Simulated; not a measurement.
Al3Pd:

```
CELL_PARAMETERS angstrom
3.94691 0.00000 0.00000
0.00000 3.94691 0.00000
0.00000 0.00000 3.94691
ATOMIC_POSITIONS crystal
Pd 0.00000 0.00000 0.00000
Al 0.50000 0.50000 0.00000
Al 0.50000 0.00000 0.50000
Al 0.00000 0.50000 0.50000
```

The cell comes from a database or a generator and needn't be the stable form of this composition.

Base run:

| Quantity | Value |
| --- | --- |
| Program | unnamed code |
| Functional | PBE |
| Potentials or basis | built-in PAW |
| Cutoff | 420 eV |
| Density cutoff | 1680 eV |
| k mesh | 7 × 7 × 7 |
| Occupations | fermi-dirac, width 0.05 eV |
| Spin | no spin polarisation |

Its results: band gap on the k mesh none (metal or under the smearing width); pressure 1.4 GPa.

Q: The run is repeated on the same cell with these changes: functional from PBE to PBEsol. What comes out?

A: Band gap on the k mesh none (metal or under the smearing width); pressure -1.9 GPa.

PBEsol binds more tightly than PBE, so the same cell stands under less pressure.

Caveats: the PAW data sets come from PBE, with cores solved anew for the run's functional, which leaves a small shift of forces and pressure (some runs).

Not every run made on this cell is shown here.

Wall times with 4 atoms in the input: PBE single point, 1.6 s on 2 threads of Intel Xeon at 2.5 GHz (Skylake/Cascade Lake); PBEsol band structure, 2.9 s on 2 threads of Arm Neoverse V2. Each time covers all that its run computed. The hosts were shared with other jobs. The program was a development build.
